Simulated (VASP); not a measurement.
The system is SnAs.

```
Sn As
1.0
     0.00000    2.84050    2.84050
     2.84050    0.00000    2.84050
     2.84050    2.84050    0.00000
Sn As
1 1
Direct
  0.00000 0.00000 0.00000
  0.50000 0.50000 0.50000
```

| Quantity | Value |
| --- | --- |
| Program | VASP 6.6.1 |
| Task | relaxation of cell and atoms |
| Functional | r2SCAN |
| Potentials or basis | VASP PAW PBE potentials, release 64 (Sn_d, As) |
| Cutoff | 520 eV |
| k mesh | 10 × 10 × 10 |
| Occupations | gaussian, width 0.02 eV |
| Spin | no spin polarisation |

At the start: pressure 2.9 GPa; volume 22.92 Å³/atom.

Where does the relaxation end?

Over 3 steps the energy falls by 7.6 meV/atom and the volume is 23.78 Å³/atom (+3.8 %); space group Fm-3m (No. 225, to 0.05 Å).

Step by step:
```tsv
step	energy change (eV)	largest force (eV/Å)	pressure (GPa)	volume (Å³)
1	0.0000	0.0000	2.94	45.84
2	-0.0094	0.0000	-1.61	48.68
3	-0.0152	0.0000	0.00	47.56
```

Final structure:
```yaml
crystal:
  lattice:
    - [0.00000, 2.87558, 2.87558]
    - [2.87558, 0.00000, 2.87558]
    - [2.87558, 2.87558, 0.00000]
  atoms:
    - { symbol: Sn, position: [0.00000, 0.00000, 0.00000] }
    - { symbol: As, position: [0.50000, 0.50000, 0.50000] }
```

Caveat: the PAW data sets were made with another functional, which shifts forces and pressure a little.

Run time: the r2SCAN cell relaxation behind this (2 atoms in its input) took 4.6 min of wall time on one MPI rank of Intel Xeon Platinum 8488C (Sapphire Rapids). Launch command: `mpirun -np 1 vasp_std > vasp.out`. The host was shared with other jobs.
